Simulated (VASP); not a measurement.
# SiS2 (I-42d) in VASP: further runs

One crystal, SiS2, is run at these levels: r2SCAN; tasks: single point.

All numbers are computed with VASP 6.6.1; they aren't measurements. Logs are shortened: lines on timing, memory, paths and dates and some standing lists are left out, and cuts for length are marked.

## 1. The structure

The structure is tetragonal, space group I-42d (No. 122). Conventional cell: a = 5.559 Å, b = 5.559 Å, c = 8.674 Å, α = 90.00°, β = 90.00°, γ = 90.00°. S (site symmetry 2) is surrounded by 2 Si at 2.14 Å. Around Si (site symmetry -4) lie 4 S at 2.14 Å.

The cell comes from a database or a generator and needn't be the stable form of this composition.

## 2. Single point, r2SCAN

INCAR reads:

```
SYSTEM = SiS2
PREC = Accurate ; ENCUT = 340
EDIFF = 1E-6 ; ISMEAR = 0
SIGMA = 0.05 ; LREAL = .FALSE.
LASPH = .TRUE. ; NELM = 100
ALGO = Normal ; ISIF = 2
LWAVE = .FALSE. ; LCHARG = .FALSE.
METAGGA = R2SCAN ; LMIXTAU = .TRUE.
ADDGRID = .FALSE.
```

KPOINTS reads:

```
Automatic mesh
0
G
  2 2 2
  0 0 0
```

POSCAR reads:

```
SiS2
1.0
   -2.7796146958      2.7796146958      4.3369798791
    2.7796146958     -2.7796146958      4.3369798791
    2.7796146958      2.7796146958     -4.3369798791
S Si
4 2
Direct
    0.6579888700      0.6250000000      0.5329888700
    0.3750000000      0.9079888700      0.0329888700
    0.8750000000      0.3420111300      0.9670111300
    0.0920111300      0.1250000000      0.4670111300
    0.0000000000      0.0000000000      0.0000000000
    0.7500000000      0.2500000000      0.5000000000
```

Potentials or basis: VASP PAW PBE potentials, release 64 (S, Si).

Command:

```
$ cat potpaw_PBE.64/S/POTCAR potpaw_PBE.64/Si/POTCAR > POTCAR
$ mpirun -np 1 vasp_std > vasp.out
```

OUTCAR:

```text
SYSTEM = SiS2
   PREC = Accurate
   ENCUT = 340
   EDIFF = 1E-6
   ISMEAR = 0
   LREAL = .FALSE.
   LASPH = .TRUE.
   NELM = 100
   ISIF = 2
   METAGGA = R2SCAN

 Found      4 irreducible k-points:

 Following reciprocal coordinates:
            Coordinates               Weight
  0.000000  0.000000  0.000000      1.000000
  0.500000  0.000000 -0.000000      4.000000
  0.500000  0.500000 -0.000000      2.000000
  0.500000  0.500000  0.500000      1.000000
   k-points           NKPTS =      4   k-points in BZ     NKDIM =      4   number of bands    NBANDS=     20
   number of dos      NEDOS =    301   number of ions     NIONS =      6
   total plane-waves  NPLWV =  46656
   dimension x,y,z NGX =    36 NGY =   36 NGZ =   36
   dimension x,y,z NGXF=    72 NGYF=   72 NGZF=   72
   ions per type =               4   2
   NGX,Y,Z   is equivalent  to a cutoff of  10.22, 10.22, 10.22 a.u.
   NGXF,Y,Z  is equivalent  to a cutoff of  20.45, 20.45, 20.45 a.u.
 SYSTEM =  SiS2
   PREC   = accura    normal or accurate (medium, high low for compatibility)
   ISTART =      0    job   : 0-new  1-cont  2-samecut
   ICHARG =      2    charge: 1-file 2-atom 10-const
   ISPIN  =      1    spin polarized calculation?
   LNONCOLLINEAR =      F non collinear calculations
   LSORBIT =      F    spin-orbit coupling
   LASPH  =      T    aspherical Exc in radial PAW
   ENCUT  =  340.0 eV  24.99 Ry    5.00 a.u.   8.80  8.80  8.80*2*pi/ulx,y,z
   NELM   =    100;   NELMIN=  2; NELMDL= -5     # of ELM steps
   EDIFF  = 0.1E-05   stopping-criterion for ELM
   LREAL  =      F    real-space projection
   EDIFFG = 0.1E-04   stopping-criterion for IOM
   NSW    =      0    number of steps for IOM
   IBRION =     -1    ionic relax: 0-MD 1-quasi-New 2-CG
   NFREE  =      0    steps in history (QN), initial steepest desc. (CG)
   ISIF   =      2    stress and relaxation
   ISYM   =      2    0-nonsym 1-usesym 2-fastsym
   POTIM  = 0.5000    time-step for ionic-motion
   TEBEG  =    0.0;   TEEND  =   0.0 temperature during run
   PSTRESS=    0.0 pullay stress
   NELECT =      32.0000    total number of electrons
   NUPDOWN=      -1.0000    fix difference up-down
   EMIN   =  10.00;   EMAX   =-10.00  energy-range for DOS
   EFERMI =   0.00;   METHOD = LEGACY
   ISMEAR =     0;   SIGMA  =   0.05  broadening in eV -4-tet -1-fermi 0-gaus
   EFERMI_NEDOS =   21; number of points for ismear=-14 and -15
   IALGO  =     38    algorithm
   IMIX   =      4    mixing-type and parameters
     AMIX     =   0.40;   BMIX     =  1.00
     AMIX_MAG =   1.60;   BMIX_MAG =  1.00
  volume/ion in A,a.u.               =      22.34       150.75
  Fermi-wavevector in a.u.,A,eV,Ry     =   1.015592  1.919191 14.033419  1.031427
  Thomas-Fermi vector in A             =   2.148887
   LORBIT       =      0    0 simple, 1 ext, 2 COOP (PROOUT), +10 PAW based schemes
   METAGGA = R2SCAN    functional components
   LHFCALC =     F    Hartree Fock is set to
   AEXX    =    0.0000 exact exchange contribution
   IVDW    =     0    specifies the selected vdW correction
   LEPSILON=     F    determine dielectric tensor
   LRPA    =     F    only Hartree local field effects (RPA)
 non-spin polarized calculation
 Gauss-broadening in eV      SIGMA  =   0.05
  energy-cutoff  :      340.00
  volume of cell :      134.03
 maximum number of plane-waves:      1922
 NGX is ok and might be reduce to    36
   NGX = 17   NGY = 17   NGZ = 17

 number of electron      31.9999996 magnetization

 Free energy of the ion-electron system (eV)
  ---------------------------------------------------
  ext. energy  EPLUGINS =         0.00000000
  ---------------------------------------------------
  free energy    TOTEN  =       -53.98294666 eV

  energy without entropy =      -53.98294666  energy(sigma->0) =      -53.98294666

 E-fermi :   2.4719     XC(G=0):  -9.2518

 val. band max:        2.2534107300   @ k =   0.0000   0.0000   0.0000
 cond. band min:       5.9707124022   @ k =   0.0000   0.0000   0.0000
 fundamental gap:      3.7173016722
 Fermi energy:         2.4718669955

 k-point     1 :       0.0000    0.0000    0.0000
  band No.  band energies     occupation
      1     -12.3862      2.00000
      2      -9.9423      2.00000
      3      -9.9423      2.00000
      4      -9.4278      2.00000
      5      -6.2414      2.00000
      6      -2.6142      2.00000
[... 12 lines left out ...]
     19       7.2676      0.00000
     20       8.5566      0.00000

 k-point     2 :       0.5000    0.0000   -0.0000
  band No.  band energies     occupation
      1     -11.8108      2.00000
      2     -10.7757      2.00000
      3     -10.0072      2.00000
      4      -9.7389      2.00000
      5      -5.3952      2.00000
      6      -3.2644      2.00000
[... 12 lines left out ...]
     19       7.4503      0.00000
     20       7.8550      0.00000

 k-point     3 :       0.5000    0.5000   -0.0000
  band No.  band energies     occupation
      1     -11.2842      2.00000
      2     -11.2842      2.00000
      3      -9.9529      2.00000
      4      -9.9529      2.00000
      5      -4.6493      2.00000
      6      -4.6492      2.00000
[... 12 lines left out ...]
     19       7.6023      0.00000
     20       7.6023      0.00000

 k-point     4 :       0.5000    0.5000    0.5000
  band No.  band energies     occupation
      1     -11.2613      2.00000
      2     -11.2613      2.00000
      3     -10.0467      2.00000
      4     -10.0467      2.00000
      5      -4.3111      2.00000
      6      -4.3111      2.00000
[... 12 lines left out ...]
     19       6.5348      0.00000
     20       6.5348      0.00000

------------------------ aborting loop because EDIFF is reached ----------------------------------------

  FORCE on cell =-STRESS in cart. coord.  units (eV):
  Direction    XX          YY          ZZ          XY          YZ          ZX
  --------------------------------------------------------------------------------------
  -------------------------------------------------------------------------------------
  Total        0.0987024      0.0987024      0.0769234      0.0000000     -0.0000000      0.0000000
  in kB        1.1798365      1.1798365      0.9195012      0.0000000     -0.0000000      0.0000000
  external PRESSURE =       1.0930581 kB  Pullay stress =       0.0000000 kB

 VOLUME and BASIS-vectors are now :
 -----------------------------------------------------------------------------
  energy-cutoff  :      340.00
  volume of cell :      134.03
      direct lattice vectors                 reciprocal lattice vectors
    -2.779614696  2.779614696  4.336979879     0.000000000  0.179881046  0.115287600
     2.779614696 -2.779614696  4.336979879     0.179881046  0.000000000  0.115287600
     2.779614696  2.779614696 -4.336979879     0.179881046  0.179881046  0.000000000

 POSITION                                       TOTAL-FORCE (eV/Angst)
 -----------------------------------------------------------------------------------
      1.38981      1.57320      3.25273        -0.000000      0.034324     -0.000000
      1.57320     -1.38981      5.42122         0.034324      0.000000     -0.000000
      1.20641      4.16942      1.08424        -0.034324      0.000000     -0.000000
      1.38981      1.20641     -1.08424         0.000000     -0.034324     -0.000000
      0.00000      0.00000      0.00000        -0.000000      0.000000      0.000000
     -0.00000      2.77961      2.16849        -0.000000      0.000000     -0.000000
 -----------------------------------------------------------------------------------
    total drift:                                0.000001      0.000001     -0.000012

  FREE ENERGIE OF THE ION-ELECTRON SYSTEM (eV)
  ---------------------------------------------------
  free  energy   TOTEN  =       -53.9829466557 eV

  energy  without entropy=      -53.9829466557  energy(sigma->0) =      -53.98294666
```

Run time: 22 s. Hardware: 1 thread of Intel Xeon 6975P-C (Granite Rapids), shared host; peak memory 0.2 GiB.

The run converged, but some of its settings lie outside the range that counts as converged, so its numbers aren't taken as properties of the crystal.

Results:

```
Free energy            : -53.9829 eV
Pressure               : 0.1 GPa
Largest force          : 0.034 eV/Å
Band gap on the k mesh : 3.72 eV, direct
```

Caveat: the k mesh is coarse (spacing up to 0.80 Å⁻¹), so the values aren't converged; the PAW data sets were made with another functional, which shifts forces and pressure a little.

## 3. Single point, r2SCAN

INCAR is that of step 2.

KPOINTS is that of step 2.

POSCAR reads:

```
SiS2
1.0
   -2.7796146958      2.7796146958      4.3369798791
    2.7796146958     -2.7796146958      4.3369798791
    2.7796146958      2.7796146958     -4.3369798791
S Si
4 2
Direct
    0.6525810000      0.6317180000      0.5363740000
    0.3806210000      0.9097170000      0.0530570000
    0.8524550000      0.3049460000      0.9274980000
    0.0943080000      0.1160910000      0.4721760000
   -0.0045980000      0.0174430000      0.0215570000
    0.7224980000      0.2493950000      0.4768160000
```

Potentials or basis: VASP PAW PBE potentials, release 64 (S, Si).

Command:

```
$ cat potpaw_PBE.64/S/POTCAR potpaw_PBE.64/Si/POTCAR > POTCAR
$ mpirun -np 1 vasp_std > vasp.out
```

OUTCAR:

```text
SYSTEM = SiS2
   PREC = Accurate
   ENCUT = 340
   EDIFF = 1E-6
   ISMEAR = 0
   LREAL = .FALSE.
   LASPH = .TRUE.
   NELM = 100
   ISIF = 2
   METAGGA = R2SCAN

 Found      8 irreducible k-points:

 Following reciprocal coordinates:
            Coordinates               Weight
  0.000000  0.000000  0.000000      1.000000
  0.500000  0.000000 -0.000000      1.000000
  0.000000  0.500000 -0.000000      1.000000
  0.000000  0.500000  0.500000      1.000000
  0.500000  0.000000  0.500000      1.000000
  0.500000  0.500000 -0.000000      1.000000
[... 220 lines left out ...]
  -------------------------------------------------------------------------------------
  Total        3.0011106      1.5600602      1.9476607      2.0405534     -0.9489056      1.8977724
  in kB       35.8736846     18.6481319     23.2813033     24.3916934    -11.3427147     22.6849648
  external PRESSURE =      25.9343732 kB  Pullay stress =       0.0000000 kB

 VOLUME and BASIS-vectors are now :
 -----------------------------------------------------------------------------
  energy-cutoff  :      340.00
  volume of cell :      134.03
      direct lattice vectors                 reciprocal lattice vectors
    -2.779614696  2.779614696  4.336979879     0.000000000  0.179881046  0.115287600
     2.779614696 -2.779614696  4.336979879     0.179881046  0.000000000  0.115287600
     2.779614696  2.779614696 -4.336979879     0.179881046  0.179881046  0.000000000

 POSITION                                       TOTAL-FORCE (eV/Angst)
 -----------------------------------------------------------------------------------
      1.43292      1.54890      3.24374         0.015605      0.285043     -0.046683
      1.61816     -1.32321      5.36606        -0.910119     -1.737208     -1.027349
      1.05622      4.09995      0.99708         2.072981     -0.531260      0.715406
      1.37302      1.25192     -1.13532         0.846991     -0.864115     -0.333223
     -2.65843      2.77827      4.29920        -2.067176      0.965457     -0.411099
      0.01032      2.64041      2.14714         0.041717      1.882083      1.102948
 -----------------------------------------------------------------------------------
    total drift:                               -0.000391      0.000378      0.000023

  FREE ENERGIE OF THE ION-ELECTRON SYSTEM (eV)
  ---------------------------------------------------
  free  energy   TOTEN  =       -53.4805486819 eV

  energy  without entropy=      -53.4805486819  energy(sigma->0) =      -53.48054868
```

stdout:

```text
POSCAR found type information on POSCAR S Si
 POSCAR found :  2 types and       6 ions
 scaLAPACK will be used
 -----------------------------------------------------------------------------
|                                                                             |
|                                                                             |
|     You enforced a specific xc type in the INCAR file but a different       |
|     I HOPE YOU KNOW WHAT YOU ARE DOING!                                     |
|                                                                             |
 -----------------------------------------------------------------------------

 LDA part: xc-table for (None), standard interpolation
 POSCAR, INCAR and KPOINTS ok, starting setup
 FFT: planning ... GRIDC
 FFT: planning ... GRID_SOFT
 FFT: planning ... GRID
 WAVECAR not read
 entering main loop
```

Wall time 33 s (1 thread of Intel Xeon 6975P-C (Granite Rapids), shared host); peak memory 0.21 GiB.

These settings aren't checked as converged: the numbers below hold their error.

Results:

```yaml
Free_energy: -53.4805 eV
Pressure: 2.6 GPa
Largest_force: 2.318 eV/Å
Band_gap_on_the_k_mesh: 3.62 eV, indirect (least direct gap 3.63 eV)
```

Caveat: the k mesh is coarse (spacing up to 0.80 Å⁻¹), so the values aren't converged; the PAW data sets were made with another functional, which shifts forces and pressure a little.

## 4. Single point, r2SCAN

INCAR: that of step 3 with these lines changed.

```diff
@@ -1,3 +1,3 @@
 SYSTEM = SiS2
-PREC = Accurate ; ENCUT = 340
+PREC = Accurate ; ENCUT = 400
 EDIFF = 1E-6 ; ISMEAR = 0
```

KPOINTS is that of step 3.

POSCAR reads:

```
SiS2
1.0
   -2.7796146958      2.7796146958      4.3369798791
    2.7796146958     -2.7796146958      4.3369798791
    2.7796146958      2.7796146958     -4.3369798791
S Si
4 2
Direct
    0.6579888700      0.6250000000      0.5329888700
    0.3750000000      0.9079888700      0.0329888700
    0.8750000000      0.3420111300      0.9670111300
    0.0920111300      0.1250000000      0.4670111300
    0.0000000000      0.0000000000      0.0000000000
    0.7500000000      0.2500000000      0.5000000000
```

Command:

```
$ cat potpaw_PBE.64/S/POTCAR potpaw_PBE.64/Si/POTCAR > POTCAR
$ mpirun -np 1 vasp_std > vasp.out
```

Run time: 29 s. Hardware: 1 thread of Intel Xeon 6975P-C (Granite Rapids), shared host; peak memory 0.24 GiB.

The run converged, but some of its settings lie outside the range that counts as converged, so its numbers aren't taken as properties of the crystal.

Results:

| Item | Value |
| --- | --- |
| Free energy | -53.9909 eV |
| Pressure | 0.1 GPa |
| Largest force | 0.038 eV/Å |
| Band gap on the k mesh | 3.72 eV, direct |

Caveat: the k mesh is coarse (spacing up to 0.80 Å⁻¹), so the values aren't converged; the PAW data sets were made with another functional, which shifts forces and pressure a little.

## 5. For comparison

An earlier run on the cell as given: functional PBE; potentials or basis VASP PAW PBE potentials, release 64 (S, Si); cutoff 520 eV; k mesh 7 × 7 × 7; occupations fermi-dirac, width 0.05 eV; no spin polarisation.

* Pressure: 1.9 GPa
* Largest force: 0.214 eV/Å
* Band gap on the k mesh: 3.26 eV, indirect (least direct gap 3.36 eV)
